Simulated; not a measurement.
# Relaxation of MnSi

Method: DFT PBEsol, scalar-relativistic, plane waves, PAW. Settings: 420 eV cutoff, 16×16×16 k-mesh, Gaussian smearing of 0.10 eV, no spin polarisation.

What was changed in MnAl: Al → Si on all its sites, cell and atoms relaxed.

Input:

```yaml
crystal:
  lattice:
    - [2.7659686615, 0.0, 0.0]
    - [0.0, 2.7659686615, 0.0]
    - [0.0, 0.0, 2.7659686615]
  atoms:
    - { symbol: Mn, position: [0.5, 0.5, 0.5] }
    - { symbol: Si, position: [0.0, 0.0, 0.0] }
basis:
  ecutwfc: 420
kpoints:
  mp_grid: { grid: [16, 16, 16] }
hamiltonian:
  xc: pbesol
scf:
  occupations: { method: gaussian, width: 0.1 }
output:
  forces: true
  stress: true
  eigenvalues: true
relax:
  adjacent_minimum: "off"
  f_tol: 0.01
  max_steps: 60
  cell: { stress_tol: 0.1 }
```

F is the free energy. Steps run on the plane waves of an earlier cell, but the last one, and at times one on the way, on a freshly chosen basis, so a repeated geometry can differ a little in energy.

Steps:

```json
{"step": "1", "F − F(1) (eV)": "0.0000", "largest force component (eV/Å)": "0.000", "V (Å³/atom)": "10.581", "P (GPa)": "0.31"}
{"step": "2", "F − F(1) (eV)": "0.0000", "largest force component (eV/Å)": "0.000", "V (Å³/atom)": "10.588", "P (GPa)": "0.13"}
{"step": "3", "F − F(1) (eV)": "0.0000", "largest force component (eV/Å)": "0.000", "V (Å³/atom)": "10.594", "P (GPa)": "0.00"}
{"step": "4", "F − F(1) (eV)": "0.0000", "largest force component (eV/Å)": "0.000", "V (Å³/atom)": "10.594", "P (GPa)": "0.00"}
```

Relaxed structure:

```xyz
2
Lattice="2.7671 0.0000 0.0000 0.0000 2.7671 0.0000 0.0000 0.0000 2.7671" Properties=species:S:1:pos:R:3 pbc="T T T"
Mn    1.3836    1.3836    1.3836
Si    0.0000    0.0000    0.0000
```

Symmetry: Pm-3m, No. 221, cubic system. Conventional cell: a = 2.767 Å, b = 2.767 Å, c = 2.767 Å, α = 90.00°, β = 90.00°, γ = 90.00°. Around Mn (site symmetry m-3m) lie 8 Si at 2.40 Å. Si (site symmetry m-3m) is surrounded by 8 Mn at 2.40 Å.

The run converged. The run took about 13 core-seconds.